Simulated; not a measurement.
# ³⁵Cl NMR of the central transition in InTeCl

Cell: a Materials Project structure (computed, not necessarily an observed phase), taken as it stands.

Space group P2_1/c (No. 14); a = 7.6216, b = 14.2931, c = 7.2035 Å, β = 93.09°.

| site | Wyckoff | site symmetry | x | y | z |
| --- | --- | --- | --- | --- | --- |
| In1 | 4e | 1 | 0.2038 | 0.0235 | 0.8704 |
| In5 | 4e | 1 | 0.1791 | 0.3105 | 0.8704 |
| Te9 | 4e | 1 | 0.8458 | 0.9987 | 0.7418 |
| Te13 | 4e | 1 | 0.3889 | 0.1719 | 0.7204 |
| Cl17 | 4e | 1 | 0.9368 | 0.2345 | 0.0149 |
| Cl21 | 4e | 1 | 0.6086 | 0.3987 | 0.7231 |

One atom of each set is listed.

Method: Kohn–Sham DFT, PBE, plane waves and PAW, scalar-relativistic, 420 eV cutoff, Γ-centred 4×2×4 k-points, Fermi–Dirac smearing 0.02 eV.

³⁵Cl has I = 3/2 and Q = -81.12 mb (Pyykkö 2018); at 23.5 T its Larmor frequency is ν₀ = 98.1 MHz. Only the quadrupole interaction is simulated: positions count from each site's isotropic chemical shift, and shift anisotropy, dipolar and J coupling are left out.

Problem. What does the ³⁵Cl spectrum (static powder) show for each site?

Solution. 

| site | first shell | C_Q (MHz) | η | P_Q (MHz) | δ_QIS (ppm) | breadth (kHz) |
| --- | --- | --- | --- | --- | --- | --- |
| Cl17 | 1 In at 2.42 Å; also 1 In at 3.14 Å | -27.9 | 0.18 | 28.0 | -2036 | 1196 |
| Cl21 | 1 In at 2.41 Å | -32.4 | 0.09 | 32.4 | -2729 | 1499 |

δ_QIS = −(ν_Q²/30ν₀²)[I(I+1) − 3/4](1 + η²/3) × 10⁶ ppm with ν_Q = 3|C_Q|/[2I(2I−1)]; it falls as 1/B₀² in ppm, and the breadth as 1/B₀ in kHz.

At Cl17 and Cl21 V_zz points along its bond to In (within 6°) in each case.

With ν_Q/ν₀ up to 0.16, terms beyond second order are no longer negligible.

Without spin–orbit coupling (the program notes it for In) the gradients can shift by some per cent, and by up to a factor of two, as the program warns.

Timing: the run behind this (24 atoms in its input) took 6 min of wall time on one thread of Arm Neoverse V1. The command was `dft run input.yaml --threads 1 --pin off --max-ram 3072MiB --backend cpu --events-out ev --progress --plain --runs-dir out`. The host was shared, so the time is rough. The program was a development build.
